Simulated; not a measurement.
NF3 on a (001) slab of WS2 (R3m (No. 160)), 3 planes, outer planes S (top) and S (bottom), 1 a cell of 34.5 Å², relaxed and still whole (its atoms last):

```yaml
crystal:
  lattice:
    - [6.31441, 0.00000, 0.00000]
    - [-3.15720, 5.46844, 0.00000]
    - [0.00000, 0.00000, 22.71837]
  atoms:
    - { symbol: S, position: [0.66667, 0.33333, 0.35214] }
    - { symbol: S, position: [0.66667, 0.83333, 0.35214] }
    - { symbol: S, position: [0.16667, 0.33333, 0.35214] }
    - { symbol: S, position: [0.16667, 0.83333, 0.35214] }
    - { symbol: W, position: [0.33332, 0.16666, 0.42159] }
    - { symbol: W, position: [0.33324, 0.66667, 0.42156] }
    - { symbol: W, position: [0.83334, 0.16676, 0.42156] }
    - { symbol: W, position: [0.83342, 0.66664, 0.42150] }
    - { symbol: S, position: [0.66677, 0.33361, 0.49097] }
    - { symbol: S, position: [0.66682, 0.83322, 0.49079] }
    - { symbol: S, position: [0.16660, 0.33335, 0.49103] }
    - { symbol: S, position: [0.16647, 0.83327, 0.49101] }
    - { symbol: F, position: [0.38983, 0.74484, 0.63249] }
    - { symbol: N, position: [0.60714, 0.89684, 0.66267] }
    - { symbol: F, position: [0.75621, 0.80306, 0.64496] }
    - { symbol: F, position: [0.70290, 0.11290, 0.62980] }
```

Method: DFT PBE+D3(BJ), scalar-relativistic, plane waves, PAW. Cutoff 420 eV; k points 3×3×1 on the computed 16-atom cell (Γ-centred); Gaussian smearing, width 0.05 eV; no spin polarisation. The cell repeats along c with a dipole correction in the vacuum.

It binds with 0.14 eV a molecule against the clean slab and the free molecule (no zero-point or thermal terms); its shortest contact is F–S 3.50 Å. Take first-order desorption with no barrier to adsorption, no reaction on the face and an assumed prefactor of 10^13 s⁻¹.

(1) How long does a molecule stay at 300 K?

(2) Where does its peak lie in a desorption experiment heated at 2 K/s?

(3) Is this physisorption or chemisorption?

## Answers

(1) τ = ν⁻¹·exp(E/k_BT) with k_BT = 0.0259 eV: E/k_BT = 5.4, so τ ≈ 2×10^-11 s. At about one hit a site a second (10⁻⁶ mbar) the coverage is near τ × 1 s⁻¹, so a layer needs more than atmospheric pressure.

(2) The peak obeys E/(k_B·T_p²) = (ν/β)·exp(−E/k_BT_p). Solving gives T_p ≈ 54 K (E/k_BT_p = 29.8). An error of 0.1 eV in E moves it by about 39 K, and larger molecules have larger prefactors, which lowers it.

(3) The tightest contact, F–S 3.50 Å, is 2.16 times the sum of covalent radii, and deformation and lateral interaction add up to -0.01 eV; under 0.01 e cross the plane between them. This is physisorption.

The reference crystal is a form of WS2, which isn't its usual structure.

Wall times, where recorded: PBE+D3(BJ) single point (3 runs, 4 to 16 atoms), 4 to 25 s each on 2 threads; PBE+D3(BJ) cell relaxation (3 atoms), 29 s on one thread; PBE+D3(BJ) relaxation (5 runs, 4 to 16 atoms), 12 s to 10 min each on 2 to 4 threads. They ran on various AMD EPYC, Arm Neoverse and Intel Xeon processors. Launch command of the longest: `dft run input.yaml --threads 2 --pin off --max-ram 5120MiB --backend cpu --events-out ev --progress --plain --runs-dir out`. The times give a sense of scale, and aren't a controlled comparison. The hosts were shared with other jobs. The program was a development build.
